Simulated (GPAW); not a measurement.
# BN (Pnma) in GPAW: reference runs

Aim: a first look at BN with PBE, on the cell as given and on a disturbed one.

All numbers are computed with GPAW 26.7.0; they aren't measurements. Logs are shortened: lines on timing, memory, paths and dates and some standing lists are left out, and cuts for length are marked. The log counts tension as positive stress, the text compression.

**1. Starting point**

The structure is orthorhombic, space group Pnma (No. 62). Conventional cell: a = 4.880 Å, b = 2.591 Å, c = 4.292 Å, α = 90.00°, β = 90.00°, γ = 90.00°. Around N (site symmetry m) lie 4 B at 1.51 to 1.65 Å. B (site symmetry m) has 4 N at 1.51 to 1.65 Å as nearest neighbours.

Measurements of this composition are mostly on another form, of space group No. 194.

**2. Single point, PBE**

Contents of run.py:

```python
from ase import Atoms
from ase.dft.bandgap import bandgap
from ase.io import write
from ase.units import Bohr, GPa
from gpaw import GPAW, PW
from gpaw.elf import elf_from_dft_calculation

atoms = Atoms(['N', 'N', 'N', 'N', 'B', 'B', 'B', 'B'],
              cell=[[4.880089, 0.0, 0.0],
                    [0.0, 2.591464, 0.0],
                    [0.0, 0.0, 4.292049]],
              scaled_positions=[[0.32113, 0.75, 0.106486],
                                [0.67887, 0.25, 0.893514],
                                [0.17887, 0.25, 0.606486],
                                [0.82113, 0.75, 0.393514],
                                [0.340413, 0.25, 0.907096],
                                [0.159587, 0.75, 0.407096],
                                [0.840413, 0.25, 0.592904],
                                [0.659587, 0.75, 0.092904]],
              pbc=True)

calc = GPAW(mode=PW(800),
            xc='PBE',
            kpts={'size': (6, 10, 6), 'gamma': True},
            occupations={'name': 'fermi-dirac', 'width': 0.05},
            nbands=32,
            convergence={'density': 1e-05, 'energy': 1e-05},
            maxiter=150,
            txt='gpaw.txt')
atoms.calc = calc
energy = atoms.get_potential_energy()
forces = atoms.get_forces()
stress = atoms.get_stress()
calc.write('gs.gpw')
write('result.traj', atoms)
print(f'Energy: {energy:.6f} eV')
print('Forces (eV/A):')
print(forces.round(4))
print('Stress (GPa):', (stress / GPa).round(3))
print('Fermi level:', round(calc.get_fermi_level(), 4), 'eV')
print(f'Gap: {bandgap(calc)[0]:.4f} eV, direct: {bandgap(calc, direct=True)[0]:.4f} eV')

# fields on the real-space grid
write('density.cube', atoms, data=calc.get_pseudo_density() * Bohr**3)
write('potential.cube', atoms, data=calc.get_electrostatic_potential())
write('elf.cube', atoms, data=elf_from_dft_calculation(calc).data)
```

Potentials or basis: GPAW PAW data sets (gpaw-data 1.2.1), pw.

On the command line:

```bash
> OMP_NUM_THREADS=1 python run.py
```

gpaw.txt:

```text
__  _  _
 | _ |_)|_||  |
 |__||  | ||/\| - 26.7.0

Input parameters:
  mode=PW(ecut=800.0),
  convergence={'density': 1e-05, 'energy': 1e-05},
  kpts=MonkhorstPack(size=(6, 10, 6), gamma=True),
  maxiter=150,
  nbands=32,
  occupations=Occupations(name='fermi-dirac', width=0.05),
  xc=XC(name='PBE')

Diagonalizing LCAO Hamiltonian
Converting LCAO to pw mode
   .-----------.
  /|           |
 * |  B   N    |
 | |N          |
 | |        B  |
 | .--N---B----.
 |/           /
 *-----------*

Atoms  # Å, Bohr magnetons
|   | symbol |        x |        y |        z |    initial magnetic moments |
|---|--------|----------|----------|----------|-----------------------------|
| 0 |      N | 1.567143 | 1.943598 | 0.457043 | ( 0.0000,  0.0000,  0.0000) |
| 1 |      N | 3.312946 | 0.647866 | 3.835006 | ( 0.0000,  0.0000,  0.0000) |
| 2 |      N | 0.872902 | 0.647866 | 2.603068 | ( 0.0000,  0.0000,  0.0000) |
| 3 |      N | 4.007187 | 1.943598 | 1.688981 | ( 0.0000,  0.0000,  0.0000) |
| 4 |      B | 1.661246 | 0.647866 | 3.893300 | ( 0.0000,  0.0000,  0.0000) |
| 5 |      B | 0.778799 | 1.943598 | 1.747276 | ( 0.0000,  0.0000,  0.0000) |
| 6 |      B | 4.101290 | 0.647866 | 2.544773 | ( 0.0000,  0.0000,  0.0000) |
| 7 |      B | 3.218843 | 1.943598 | 0.398749 | ( 0.0000,  0.0000,  0.0000) |

Unit cell  # Å
| periodic |        x |        y |        z |  lengths |    angles |
|----------|----------|----------|----------|----------|-----------|
|      yes | 4.880089 | 0.000000 | 0.000000 | 4.880089 | 90.000000 |
|      yes | 0.000000 | 2.591464 | 0.000000 | 2.591464 | 90.000000 |
|      yes | 0.000000 | 0.000000 | 4.292049 | 4.292049 | 90.000000 |

Number of symmetries: 2
Symmetry operations  # r_c * U_cc + t_c -> r_c
|   | kind |            matrix            |
|---|------|------------------------------|
| 0 |  E   |  1, 0, 0,  0, 1, 0,  0, 0, 1 |
| 1 |  i   | -1, 0, 0,  0,-1, 0,  0, 0,-1 |

BZ-sampling:
  Number of BZ points: 360
  Number of IBZ points: 184

  Monkhorst-Pack size: [6, 10, 6]
  Monkhorst-Pack shift: [0.08333333333333333, 0.05, 0.08333333333333333]

K-points  # in reciprocal-cell coordinates
|     |                                coordinates |     weight |
|-----|--------------------------------------------|------------|
|   0 | (  0.00000000,   0.00000000,   0.00000000) | 0.00277778 |
|   1 | (  0.00000000,   0.00000000,   0.16666667) | 0.00555556 |
|   2 | (  0.00000000,   0.00000000,   0.33333333) | 0.00555556 |
|   3 | (  0.00000000,   0.00000000,   0.50000000) | 0.00277778 |
|   4 | (  0.00000000,   0.10000000,  -0.33333333) | 0.00555556 |
|   5 | (  0.00000000,   0.10000000,  -0.16666667) | 0.00555556 |
|   6 | (  0.00000000,   0.10000000,   0.00000000) | 0.00555556 |
|   7 | (  0.00000000,   0.10000000,   0.16666667) | 0.00555556 |
|   8 | (  0.00000000,   0.10000000,   0.33333333) | 0.00555556 |
|   9 | (  0.00000000,   0.10000000,   0.50000000) | 0.00555556 |
| ... |                                            |            |
| 183 | (  0.50000000,   0.50000000,   0.50000000) | 0.00277778 |

Plane wave coefficients: 2824
Cutoff: 800.0 eV

Spin-components: 1 (collinear spins)
Bands:           32
Projectors:      40
Spin-degeneracy: 2
Datatype:        complex128

Parallelization:
  kpt:    1
  domain: 1
  band:   1

Density:
  Valence electrons: 32.0
  Components: 1
  Grid points: [32 18 28]
  Charge: 0.0  # |e|

Potential:
  Grid points: [32 18 28]

species:
  N:
    name:    Nitrogen
    Z:       7.0
    valence: 5
    core:    2
    charge:  0.0  # [|e|]
    compensation charges:
      type: gauss
      rc: 0.18  # [Å]
      lmax: 2
    cutoffs:
      filter: 1.11  # [Å]
      core: 0.96  # [Å]
    projectors
    | kind |    occ | energy [eV] | rcut [Å] |
    |------|--------|-------------|----------|
    |   2s |  2.000 |     -18.583 |    0.603 |
    |   2p |  3.000 |      -7.089 |    0.529 |
    |    s |        |       8.629 |    0.603 |
    |    p |        |      20.123 |    0.529 |
    |    d |        |       0.000 |    0.577 |

    Using partial waves for N as LCAO basis

  B:
    name:    Boron
    Z:       5.0
    valence: 3
    core:    2
    charge:  0.0  # [|e|]
    compensation charges:
      type: gauss
      rc: 0.20  # [Å]
      lmax: 2
    cutoffs:
      filter: 1.14  # [Å]
      core: 1.38  # [Å]
    projectors
    | kind |    occ | energy [eV] | rcut [Å] |
    |------|--------|-------------|----------|
    |   2s |  2.000 |      -9.443 |    0.635 |
    |   2p |  1.000 |      -3.606 |    0.635 |
    |    s |        |      17.768 |    0.635 |
    |    p |        |      23.605 |    0.635 |
    |    d |        |       0.000 |    0.635 |

    Using partial waves for B as LCAO basis

Reference energy: -8604.844286  # eV

eigensolver:
  PPCG
  Converge bands: occupied
  niter=2

density mixing:
  MSR1-Mixer
  Pratt-step length: 0.05
  Maximum mixing coefficient: 0.75
  Old densities: 10
  SVD Regularization: 0.005
  Good broyden scale: 1.0
  Trust region scale: 1.0
  Backstep threshold: 4.0
  History deletion threshold: 6.0
  Fourier metric: weight=20.0, sigma=0.015

occupation numbers:
  Fermi-Dirac:
    width: 0.0500  # eV

poisson solver:
  ecut: 6400.0  # eV

xc functional:
  name: PBE with 2 nearest neighbor stencil

convergence criteria:
- Maximum integral of absolute [dens]ity change: 1e-05 electrons / valence electron
- Maximum [total energy] change in last 3 cyles: 1e-05 eV / valence electron
- Maximum integral of absolute [eigenst]ate change: 4e-08 eV^2 / valence electron
maximum number of iterations: 150

SCF iterations
|iter     | |      energy | eigst |  dens |
|---------|-|-------------|-------|-------|
|iter:   1| |  -72.529127 | +0.30 |       |
|iter:   2| |  -71.684261 | -1.55 | -0.72 |
|iter:   3| |  -68.493097 | -0.98 | -0.76 |
|iter:   4| |  -68.451432 | -2.46 | -1.37 |
|iter:   5| |  -68.451237 | -3.12 | -1.78 |
|iter:   6| |  -68.451719 | -4.77 | -2.48 |
|iter:   7| |  -68.451735 | -6.09 | -3.23 |
|iter:   8| |  -68.451736c| -7.77c| -4.13 |
|iter:   9| |  -68.451736c| -7.45c| -4.57 |
|iter:  10| |  -68.451736c| -8.63c| -5.70c|

Converged in 10 steps
Energy contributions relative to reference atoms: (reference = -8604.844286)

Energy contributions:
  Kinetic:          61.904256
  Coulomb:         -59.298841
  Zero:              0.398973
  External:          0.000000
  Xc:              -71.456124
  Entropy:          -0.000000
  Spinorbit:         0.000000
  ----------------------------
  Free energy:     -68.451736
  Extrapolated:    -68.451736

dipole moment: (0.000001, 0.000001, 0.000001)  # |e|*Ang

Fermi level: 9.950
Eigenvalues  # (at kpt = [0.000, 0.000, 0.000])
| band index |      eig [eV] | occ [0-2] |
|------------|---------------|-----------|
|          0 |       -11.666 |     2.000 |
|        ... |               |           |
|          8 |         2.897 |     2.000 |
|          9 |         3.404 |     2.000 |
|         10 |         5.328 |     2.000 |
|         11 |         5.528 |     2.000 |
|         12 |         6.992 |     2.000 |
|         13 |         7.616 |     2.000 |
|         14 |         7.761 |     2.000 |
|         15 |         7.950 |     2.000 |
|         16 |        14.546 |     0.000 |
|         17 |        15.179 |     0.000 |
|         18 |        16.008 |     0.000 |
|         19 |        16.234 |     0.000 |
|         20 |        16.935 |     0.000 |
|         21 |        16.951 |     0.000 |
|         22 |        16.970 |     0.000 |
|         23 |        18.202 |     0.000 |
|        ... |               |           |
|         31 |        25.248 |     0.000 |

Gap: 5.675 eV
Transition (v -> c):
  (s=0, k=0, n=15, [0.00, 0.00, 0.00]) -> (s=0, k=120, n=16, [0.33, 0.00, 0.33])
Direct/indirect transitions are different
Direct gap: 6.269 eV
Transition at: (s=0, k=117, n=15, [0.33, 0.00, -0.17])

Forces  # eV/Ang
|        x |        y |        z |
|----------|----------|----------|
|  0.01510 |  0.00000 |  0.05840 |  # N    0
| -0.01510 | -0.00000 | -0.05840 |  # N    1
| -0.01510 | -0.00000 |  0.05840 |  # N    2
|  0.01510 |  0.00000 | -0.05840 |  # N    3
|  0.00280 |  0.00000 |  0.01103 |  # B    4
| -0.00280 |  0.00000 |  0.01103 |  # B    5
|  0.00280 | -0.00000 | -0.01103 |  # B    6
| -0.00280 | -0.00000 | -0.01103 |  # B    7

Stress tensor  # eV/Ang^3
|        x |         y |         z |
|----------|-----------|-----------|
| 0.008325 |  0.000000 |  0.000000 |
| 0.000000 |  0.006976 | -0.000000 |
| 0.000000 | -0.000000 |  0.006490 |

# Writing to gs.gpw (mode='')
```

It took 8.9 min on 1 thread of Intel Xeon at 2.50GHz (Skylake/Cascade Lake), shared host; peak memory 0.57 GiB.

What came out:

```yaml
Free_energy: -68.4517 eV
Pressure: -1.2 GPa
Largest_force: 0.060 eV/Å
Band_gap_on_the_k_mesh: 5.68 eV, indirect (least direct gap 6.27 eV)
```

Forces in eV/Å, atoms in the order of the input:
```
N    0.015  0.000  0.058
N   -0.015  0.000 -0.058
N   -0.015  0.000  0.058
N    0.015  0.000 -0.058
B    0.003  0.000  0.011
B   -0.003  0.000  0.011
B    0.003  0.000 -0.011
B   -0.003  0.000 -0.011
```

A k mesh can miss the band edges. PBE gaps usually lie below the measured ones, often by a third to a half.

**3. Single point, PBE (atoms moved at random, drawn with an rms of 0.05 Å)**

Contents of run.py:

```python
from ase import Atoms
from ase.dft.bandgap import bandgap
from ase.io import write
from ase.units import GPa
from gpaw import GPAW, PW

atoms = Atoms(['N', 'N', 'N', 'N', 'B', 'B', 'B', 'B'],
              cell=[[4.880089, 0.0, 0.0],
                    [0.0, 2.591464, 0.0],
                    [0.0, 0.0, 4.292049]],
              scaled_positions=[[0.326754, 0.765029, 0.10403],
                                [0.680134, 0.23817, 0.895745],
                                [0.184328, 0.262439, 0.605079],
                                [0.830482, 0.751076, 0.393335],
                                [0.332495, 0.261615, 0.912961],
                                [0.157324, 0.73057, 0.415959],
                                [0.850649, 0.279864, 0.588984],
                                [0.662923, 0.760253, 0.099981]],
              pbc=True)

calc = GPAW(mode=PW(800),
            xc='PBE',
            kpts={'size': (6, 10, 6), 'gamma': True},
            occupations={'name': 'fermi-dirac', 'width': 0.05},
            nbands=32,
            convergence={'density': 1e-05, 'energy': 1e-05},
            maxiter=150,
            txt='gpaw.txt')
atoms.calc = calc
energy = atoms.get_potential_energy()
forces = atoms.get_forces()
stress = atoms.get_stress()
calc.write('gs.gpw')
write('result.traj', atoms)
print(f'Energy: {energy:.6f} eV')
print('Forces (eV/A):')
print(forces.round(4))
print('Stress (GPa):', (stress / GPa).round(3))
print('Fermi level:', round(calc.get_fermi_level(), 4), 'eV')
print(f'Gap: {bandgap(calc)[0]:.4f} eV, direct: {bandgap(calc, direct=True)[0]:.4f} eV')
```

Potentials or basis: GPAW PAW data sets (gpaw-data 1.2.1), pw.

On the command line:

```bash
> OMP_NUM_THREADS=1 python run.py
```

gpaw.txt:

```text
__  _  _
 | _ |_)|_||  |
 |__||  | ||/\| - 26.7.0

Input parameters:
  mode=PW(ecut=800.0),
  convergence={'density': 1e-05, 'energy': 1e-05},
  kpts=MonkhorstPack(size=(6, 10, 6), gamma=True),
  maxiter=150,
  nbands=32,
  occupations=Occupations(name='fermi-dirac', width=0.05),
  xc=XC(name='PBE')

Diagonalizing LCAO Hamiltonian
Converting LCAO to pw mode
   .-----------.
  /|           |
 * |  B   N    |
 | |N       B  |
 | |        N  |
 | .--N---B----.
 |/           /
 *-----------*

Atoms  # Å, Bohr magnetons
|   | symbol |        x |        y |        z |    initial magnetic moments |
|---|--------|----------|----------|----------|-----------------------------|
| 0 |      N | 1.594589 | 1.982545 | 0.446502 | ( 0.0000,  0.0000,  0.0000) |
| 1 |      N | 3.319114 | 0.617209 | 3.844581 | ( 0.0000,  0.0000,  0.0000) |
| 2 |      N | 0.899537 | 0.680101 | 2.597029 | ( 0.0000,  0.0000,  0.0000) |
[... 178 lines left out ...]

dipole moment: (0.340321, 0.394205, 0.386570)  # |e|*Ang

Fermi level: 9.796
Eigenvalues  # (at kpt = [0.000, 0.000, 0.000])
| band index |      eig [eV] | occ [0-2] |
|------------|---------------|-----------|
|          0 |       -11.802 |     2.000 |
|        ... |               |           |
|          8 |         2.741 |     2.000 |
|          9 |         3.374 |     2.000 |
|         10 |         5.016 |     2.000 |
|         11 |         5.528 |     2.000 |
|         12 |         6.837 |     2.000 |
|         13 |         7.551 |     2.000 |
[... 8 lines left out ...]
|         22 |        17.414 |     0.000 |
|         23 |        18.685 |     0.000 |
|        ... |               |           |
|         31 |        25.020 |     0.000 |

Gap: 5.329 eV
Transition (v -> c):
  (s=0, k=0, n=15, [0.00, 0.00, 0.00]) -> (s=0, k=155, n=16, [0.50, 0.00, 0.50])
Direct/indirect transitions are different
Direct gap: 5.785 eV
Transition at: (s=0, k=119, n=15, [0.33, 0.00, 0.17])

Forces  # eV/Ang
|        x |        y |        z |
|----------|----------|----------|
| -1.14492 | -0.73450 |  1.65309 |  # N    0
|  0.64064 |  1.69227 | -0.55443 |  # N    1
| -0.16975 | -1.59666 |  1.08173 |  # N    2
| -0.52410 |  1.28773 | -0.17481 |  # N    3
|  1.37926 |  0.11887 | -0.51705 |  # B    4
|  1.14098 |  2.48677 | -1.84538 |  # B    5
| -1.11326 | -2.23307 |  1.58409 |  # B    6
| -0.20758 | -1.02084 | -1.22671 |  # B    7

Stress tensor  # eV/Ang^3
|         x |         y |         z |
|-----------|-----------|-----------|
| -0.007659 | -0.003625 | -0.014383 |
| -0.003625 | -0.024228 |  0.041400 |
| -0.014383 |  0.041400 |  0.002648 |

# Writing to gs.gpw (mode='')
```

stdout:

```text
Energy: -68.052971 eV
Forces (eV/A):
[[-1.1449 -0.7345  1.6531]
 [ 0.6406  1.6923 -0.5544]
 [-0.1697 -1.5967  1.0817]
 [-0.5241  1.2877 -0.1748]
 [ 1.3793  0.1189 -0.517 ]
 [ 1.141   2.4868 -1.8454]
 [-1.1133 -2.2331  1.5841]
 [-0.2076 -1.0208 -1.2267]]
Stress (GPa): [-1.227 -3.882  0.424  6.633 -2.304 -0.581]
Fermi level: 9.7958 eV
Gap: 5.3286 eV, direct: 5.7849 eV
```

Wall time 9.2 min (1 thread of Intel Xeon at 2.50GHz (Skylake/Cascade Lake), shared host); peak memory 0.57 GiB.

What came out:

```yaml
Free_energy: -68.0530 eV
Pressure: 1.6 GPa
Largest_force: 3.300 eV/Å
Band_gap_on_the_k_mesh: 5.33 eV, indirect (least direct gap 5.78 eV)
```

Forces on the atoms (eV/Å):
```
N   -1.145 -0.735  1.653
N    0.641  1.692 -0.554
N   -0.170 -1.597  1.082
N   -0.524  1.288 -0.175
B    1.379  0.119 -0.517
B    1.141  2.487 -1.845
B   -1.113 -2.233  1.584
B   -0.208 -1.021 -1.227
```

Stress tensor (GPa, compression positive):
```
 1.23  0.58  2.30
 0.58  3.88 -6.63
 2.30 -6.63 -0.42
```

A k mesh can miss the band edges.
